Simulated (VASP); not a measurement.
# MnH2O2 (P-3m1) in VASP: notebook

One crystal, MnH2O2, is run at these levels: PBE+U; tasks: single point.

All numbers are computed with VASP 6.6.1; they aren't measurements. Logs are shortened: lines on timing, memory, paths and dates and some standing lists are left out, and cuts for length are marked.

**1. Starting point**

The structure is trigonal, space group P-3m1 (No. 164). Conventional cell: a = 3.250 Å, b = 3.250 Å, c = 4.480 Å, α = 90.00°, β = 90.00°, γ = 120.00°. Mn (site symmetry -3m) is surrounded by 6 O at 2.13 Å. Around O (site symmetry 3m) lie 1 H at 0.99 Å. H (site symmetry 3m) is surrounded by 1 O at 0.99 Å.

**2. Single point, PBE+U, collinear spin, typed start**

INCAR reads:

```
SYSTEM = MnH2O2
ALGO = Fast ; EDIFF = 1E-6
ENCUT = 520 ; GGA = PE
ISIF = 2 ; ISMEAR = -1
ISPIN = 2 ; LASPH = .True.
LCHARG = .False. ; LDAU = .True.
LDAUJ = 0 0 0 ; LDAUL = 2 -1 -1
LDAUPRINT = 1 ; LDAUTYPE = 2
LDAUU = 3.9 0 0 ; LMAXMIX = 4
LORBIT = 11 ; LREAL = .False.
LWAVE = .False. ; MAGMOM = 1 0 0 0 0
NBANDS = 26 ; NELM = 150
NUPDOWN = 1.0 ; PREC = Accurate
SIGMA = 0.1
```

KPOINTS reads:

```
k-points
0
Gamma
  8 8 5
  0 0 0
```

POSCAR reads:

```
MnH2O2
1.0
    3.2499988900      0.0000000000      0.0000000000
   -1.6249994500      2.8145816000      0.0000000000
    0.0000000000      0.0000000000      4.4800000000
Mn O H
1 2 2
Direct
    0.0000000000      0.0000000000      0.0000000000
    0.3333333300      0.6666666700      0.2260000000
    0.6666666700      0.3333333300      0.7740000000
    0.3333333300      0.6666666700      0.4460000000
    0.6666666700      0.3333333300      0.5540000000
```

Potentials or basis: VASP PAW PBE potentials, release 64 (Mn_pv, O, H).

Launch:

```
cat potpaw_PBE.64/Mn_pv/POTCAR potpaw_PBE.64/O/POTCAR potpaw_PBE.64/H/POTCAR > POTCAR
mpirun -np 1 vasp_std > vasp.out
```

OUTCAR:

```text
SYSTEM = MnH2O2
   EDIFF = 1E-6
   ENCUT = 520
   GGA = PE
   ISIF = 2
   ISMEAR = -1
   ISPIN = 2
   LASPH = .True.
   LORBIT = 11
   LREAL = .False.
   NELM = 150
   NUPDOWN = 1.0
   PREC = Accurate

 ion  position               nearest neighbor table
   1  0.000  0.000  0.000-   2 2.13   3 2.13   3 2.13   2 2.13   3 2.13   2 2.13
   2  0.333  0.667  0.226-   4 0.99   1 2.13   1 2.13   1 2.13
   3  0.667  0.333  0.774-   5 0.99   1 2.13   1 2.13   1 2.13
   4  0.333  0.667  0.446-   2 0.99
   5  0.667  0.333  0.554-   3 0.99

  LATTYP: Found a hexagonal cell.
 ALAT       =     3.2499988900
 C/A-ratio  =     1.3784620093

  Lattice vectors:

 A1 = (   3.2499988900,   0.0000000000,   0.0000000000)
 A2 = (  -1.6249994500,   2.8145816000,   0.0000000000)
 A3 = (   0.0000000000,   0.0000000000,   4.4800000000)

Analysis of symmetry for initial positions (statically):
=====================================================================
 Subroutine PRICEL returns:
 Original cell was already a primitive cell.

 Routine SETGRP: Setting up the symmetry group for a
 hexagonal supercell.

 Subroutine GETGRP returns: Found 12 space group operations
 (whereof 12 operations were pure point group operations)
 out of a pool of 24 trial point group operations.

The static configuration has the point symmetry D_3d.

Analysis of symmetry for dynamics (positions and initial velocities):
=====================================================================
 Subroutine PRICEL returns:
 Original cell was already a primitive cell.

 Routine SETGRP: Setting up the symmetry group for a
 hexagonal supercell.

 Subroutine GETGRP returns: Found 12 space group operations
 (whereof 12 operations were pure point group operations)
 out of a pool of 24 trial point group operations.

The dynamic configuration has the point symmetry D_3d.

Analysis of structural, dynamic, and magnetic symmetry:
=====================================================================
 Subroutine PRICEL returns:
 Original cell was already a primitive cell.

 Routine SETGRP: Setting up the symmetry group for a
 hexagonal supercell.

 Subroutine GETGRP returns: Found 12 space group operations
 (whereof 12 operations were pure point group operations)
 out of a pool of 24 trial point group operations.

The overall configuration has the point symmetry D_3d.

 Subroutine INISYM returns: Found 12 space group operations
 (whereof 12 operations are pure point group operations),
 and found     1 'primitive' translations

----------------------------------------------------------------------------------------

                                     Primitive cell

  volume of cell :      40.9803

  direct lattice vectors                    reciprocal lattice vectors
     3.249998890  0.000000000  0.000000000     0.307692413  0.177646298  0.000000000
    -1.624999450  2.814581600  0.000000000     0.000000000  0.355292595  0.000000000
     0.000000000  0.000000000  4.480000000     0.000000000  0.000000000  0.223214286

  length of vectors
     3.249998890  3.249998892  4.480000000     0.355292595  0.355292595  0.223214286

  position of ions in fractional coordinates (direct lattice)
     0.000000000  0.000000000  0.000000000
     0.333333330  0.666666670  0.226000000
     0.666666670  0.333333330  0.774000000
     0.333333330  0.666666670  0.446000000
     0.666666670  0.333333330  0.554000000

  ion indices of the primitive-cell ions
   primitive index   ion index
[... 85 lines left out ...]
   POTIM  = 0.5000    time-step for ionic-motion
   TEBEG  =    0.0;   TEEND  =   0.0 temperature during run
   PSTRESS=    0.0 pullay stress
   NELECT =      27.0000    total number of electrons
   NUPDOWN=       1.0000    fix difference up-down
   EMIN   =  10.00;   EMAX   =-10.00  energy-range for DOS
   EFERMI =   0.00;   METHOD = LEGACY
   ISMEAR =    -1;   SIGMA  =   0.10  broadening in eV -4-tet -1-fermi 0-gaus
   EFERMI_NEDOS =   21; number of points for ismear=-14 and -15
   IALGO  =     68    algorithm
   IMIX   =      4    mixing-type and parameters
     AMIX     =   0.40;   BMIX     =  1.00
     AMIX_MAG =   1.60;   BMIX_MAG =  1.00
  volume/ion in A,a.u.               =       8.20        55.31
  Fermi-wavevector in a.u.,A,eV,Ry     =   1.424528  2.691968 27.610040  2.029281
  Thomas-Fermi vector in A             =   2.545010
   LORBIT       =     11    0 simple, 1 ext, 2 COOP (PROOUT), +10 PAW based schemes
 LDA+U is selected, type is set to LDAUTYPE =  2
   angular momentum for each species LDAUL =     2   -1   -1
   U (eV)           for each species LDAUU =   3.9  0.0  0.0
   J (eV)           for each species LDAUJ =   0.0  0.0  0.0
   GGA     = PE    functional components
   LHFCALC =     F    Hartree Fock is set to
   AEXX    =    0.0000 exact exchange contribution
   IVDW    =     0    specifies the selected vdW correction
   LEPSILON=     F    determine dielectric tensor
   LRPA    =     F    only Hartree local field effects (RPA)
 spin polarized calculation
 RMM-DIIS sequential band-by-band and
  energy-cutoff  :      520.00
  volume of cell :       40.98
 maximum number of plane-waves:      1119
   NGX = 13   NGY = 13   NGZ = 17

atom =   1  type =  1  l = 2

 onsite density matrix

spin component  1

  0.8110  0.0000  0.0000  0.2981 -0.0000
  0.0000  0.2438 -0.0000 -0.0000  0.2981
  0.0000 -0.0000  0.9183  0.0000 -0.0000
  0.2981 -0.0000  0.0000  0.2438 -0.0000
 -0.0000  0.2981 -0.0000 -0.0000  0.8110

spin component  2

  0.1648  0.0000  0.0000  0.1480 -0.0000
  0.0000  0.4106 -0.0000 -0.0000  0.1480
  0.0000 -0.0000  0.9009  0.0000 -0.0000
  0.1480 -0.0000  0.0000  0.4106 -0.0000
 -0.0000  0.1480 -0.0000 -0.0000  0.1648

 occupancies and eigenvectors

  o =  0.0954  v =  0.0000  0.0000  0.0000  0.0000  0.0000 -0.5732  0.3288  0.0000  0.2690 -0.7007      0.0000  0.0000  0.0000  0.0000  0.0000  0.0000  0.0000  0.0000  0.0000  0.0000
  o =  0.0954  v =  0.0000  0.0000  0.0000  0.0000  0.0000 -0.7007 -0.2690  0.0000  0.3288  0.5732      0.0000  0.0000  0.0000  0.0000  0.0000  0.0000  0.0000  0.0000  0.0000  0.0000
  o =  0.1160  v =  0.2496 -0.7114 -0.0000 -0.5819  0.3051  0.0000  0.0000  0.0000  0.0000  0.0000      0.0000  0.0000  0.0000  0.0000  0.0000  0.0000  0.0000  0.0000  0.0000  0.0000
  o =  0.1160  v = -0.3051 -0.5819  0.0000  0.7114  0.2496  0.0000  0.0000  0.0000  0.0000  0.0000      0.0000  0.0000  0.0000  0.0000  0.0000  0.0000  0.0000  0.0000  0.0000  0.0000
  o =  0.4801  v =  0.0000  0.0000  0.0000  0.0000  0.0000  0.2690  0.7007 -0.0000  0.5732  0.3288      0.0000  0.0000  0.0000  0.0000  0.0000  0.0000  0.0000  0.0000  0.0000  0.0000
  o =  0.4801  v =  0.0000  0.0000  0.0000  0.0000  0.0000 -0.3288  0.5732  0.0000 -0.7007  0.2690      0.0000  0.0000  0.0000  0.0000  0.0000  0.0000  0.0000  0.0000  0.0000  0.0000
  o =  0.9009  v =  0.0000  0.0000  0.0000  0.0000  0.0000  0.0000 -0.0000  1.0000  0.0000 -0.0000      0.0000  0.0000  0.0000  0.0000  0.0000  0.0000  0.0000  0.0000  0.0000  0.0000
  o =  0.9183  v =  0.0000 -0.0000 -1.0000  0.0000 -0.0000  0.0000  0.0000  0.0000  0.0000  0.0000      0.0000  0.0000  0.0000  0.0000  0.0000  0.0000  0.0000  0.0000  0.0000  0.0000
  o =  0.9389  v = -0.5819 -0.3051 -0.0000 -0.2496 -0.7114  0.0000  0.0000  0.0000  0.0000  0.0000      0.0000  0.0000  0.0000  0.0000  0.0000  0.0000  0.0000  0.0000  0.0000  0.0000
  o =  0.9389  v = -0.7114  0.2496 -0.0000 -0.3051  0.5819  0.0000  0.0000  0.0000  0.0000  0.0000      0.0000  0.0000  0.0000  0.0000  0.0000  0.0000  0.0000  0.0000  0.0000  0.0000

 number of electron      27.0000037 magnetization       1.0000005

 Free energy of the ion-electron system (eV)
  ---------------------------------------------------
  ext. energy  EPLUGINS =         0.00000000
  ---------------------------------------------------
  free energy    TOTEN  =       -26.96862678 eV

  energy without entropy =      -26.90564953  energy(sigma->0) =      -26.93713816

 E-fermi :   5.3448     XC(G=0): -10.5523

 val. band max:        5.3104779351   @ k =   0.1250   0.1250   0.4000
 cond. band min:       5.3474717640   @ k =   0.2500   0.2500   0.0000
 fundamental gap:      0.0369938289
 Fermi energy:         4.6307634393

 spin component 1

 k-point     1 :       0.0000    0.0000    0.0000
  band No.  band energies     occupation
      1     -43.9879      1.00000
      2     -43.9879      1.00000
      3     -42.6049      1.00000
      4     -17.0587      1.00000
      5     -15.6772      1.00000
      6      -5.6396      1.00000
[... 1337 lines left out ...]
     24      20.9738      0.00000
     25      21.9863      0.00000

 [... further k-points ...]

 [bands above 25 left out]

------------------------ aborting loop because EDIFF is reached ----------------------------------------

  FORCE on cell =-STRESS in cart. coord.  units (eV):
  Direction    XX          YY          ZZ          XY          YZ          ZX
  --------------------------------------------------------------------------------------
  -------------------------------------------------------------------------------------
  Total       -1.7259389     -1.7259389     -1.3105149      0.0000000     -0.0000000      0.0000000
  in kB      -67.4778017    -67.4778016    -51.2362649      0.0000001     -0.0000000      0.0000000
  external PRESSURE =     -62.0639561 kB  Pullay stress =       0.0000000 kB

 VOLUME and BASIS-vectors are now :
 -----------------------------------------------------------------------------
  energy-cutoff  :      520.00
  volume of cell :       40.98
      direct lattice vectors                 reciprocal lattice vectors
     3.249998890  0.000000000  0.000000000     0.307692413  0.177646298  0.000000000
    -1.624999450  2.814581600  0.000000000     0.000000000  0.355292595  0.000000000
     0.000000000  0.000000000  4.480000000     0.000000000  0.000000000  0.223214286

 POSITION                                       TOTAL-FORCE (eV/Angst)
 -----------------------------------------------------------------------------------
      0.00000      0.00000      0.00000         0.000000      0.000000      0.000000
     -0.00000      1.87639      1.01248         0.000000     -0.000000      0.202339
      1.62500      0.93819      3.46752        -0.000000      0.000000     -0.202339
     -0.00000      1.87639      1.99808         0.000000      0.000000     -0.493130
      1.62500      0.93819      2.48192         0.000000     -0.000000      0.493130
 -----------------------------------------------------------------------------------
    total drift:                                0.000000     -0.000000     -0.000000

  FREE ENERGIE OF THE ION-ELECTRON SYSTEM (eV)
  ---------------------------------------------------
  free  energy   TOTEN  =       -26.9686267822 eV

  energy  without entropy=      -26.9056495345  energy(sigma->0) =      -26.93713816

 total charge

# of ion       s       p       d       tot
------------------------------------------
    1        0.210   6.190   5.055  11.455
    2        1.548   3.553   0.000   5.101
    3        1.548   3.553   0.000   5.101
    4        0.608   0.117   0.000   0.725
    5        0.608   0.117   0.000   0.725
--------------------------------------------------
tot          4.521  13.531   5.055  23.107

 magnetization (x)

# of ion       s       p       d       tot
------------------------------------------
    1        0.005   0.005   0.975   0.984
    2        0.001   0.007   0.000   0.008
    3        0.001   0.007   0.000   0.008
    4        0.002   0.000   0.000   0.002
    5        0.002   0.000   0.000   0.002
--------------------------------------------------
tot          0.010   0.019   0.975   1.005
```

Wall time 50 s (1 thread of Intel Xeon Platinum 8488C (Sapphire Rapids), shared host); peak memory 0.21 GiB.

Results:

- Free energy: -26.9686 eV
- Pressure: -6.2 GPa
- Largest force: 0.493 eV/Å
- Net moment: 1.00 μB per cell
- Site moments: Mn +0.98; O +0.01; H +0.00 μB
- Valence electrons inside the program's atomic spheres: Mn 11.46; O 5.10; H 0.72

Forces in eV/Å, atoms in the order of the input:
```
Mn   0.000  0.000  0.000
O    0.000  0.000  0.202
O    0.000  0.000 -0.202
H    0.000  0.000 -0.493
H    0.000  0.000  0.493
```

Eigenvalues of the final occupation matrices:
```
    site  spin  trace               eigenvalues
site 1 d     1   3.03  0.12 0.12 0.92 0.94 0.94
site 1 d     2   2.05  0.10 0.10 0.48 0.48 0.90
```

Caveat: the total moment is fixed, so each spin has its own Fermi level; a cell with one magnetic atom can't hold antiferromagnetic order, which such compounds often take.

(Part 1 of 2 ends here.)
